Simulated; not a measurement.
Independent-particle absorption of TiOF₂ (P4/mmm, a = 3.946 Å, b = 3.946 Å, c = 3.688 Å, α = 90.00°, β = 90.00°, γ = 90.00°), no local fields or excitons, 0.1 eV broadening. Method: DFT PBE, scalar-relativistic, plane waves, PAW.

Cutoff 420 eV; k points 8×8×8 on the computed 4-atom cell (Γ-centred); Gaussian smearing, width 0.02 eV; no spin polarisation. The spectrum is summed on a 12×12×12 mesh.

```
CELL_PARAMETERS angstrom
3.94569 0.00000 0.00000
0.00000 3.94569 0.00000
0.00000 0.00000 3.68842
ATOMIC_POSITIONS crystal
Ti 0.00000 0.00000 0.00000
O 0.00000 0.00000 0.50000
F 0.50000 0.00000 0.00000
F 0.00000 0.50000 0.00000
```

```
photon energy (eV)  ε2,zz
               0.0   0.00
               0.4   0.00
               0.8   0.00
               1.2   0.00
               1.6   0.00
               2.0   0.00
               2.4   7.17
               2.8  13.34
               3.2  11.89
               3.6  13.72
               4.0   9.23
               4.4   5.51
               4.8   4.43
               5.2   3.75
               5.6   3.73
               6.0   5.06
               6.4   4.80
               6.8   2.48
               7.2   1.68
               7.6   1.47
               8.0   1.36
               8.4   1.20
               8.8   1.07
               9.2   0.88
               9.6   0.70
              10.0   0.59
              10.4   0.50
              10.8   0.45
              11.2   0.38
              11.6   0.37
              12.0   0.40
              12.4   0.52
              12.8   0.61
              13.2   0.69
              13.6   0.58
              14.0   0.54
```

The strongest peak lies near 3.8 eV. ε∞ (xx, yy, zz) = 3.1, 3.1, 7.9.

Cost: 1 run of about 0.9 core-minutes, on Intel Xeon 6975P-C (Granite Rapids) (shared hosts).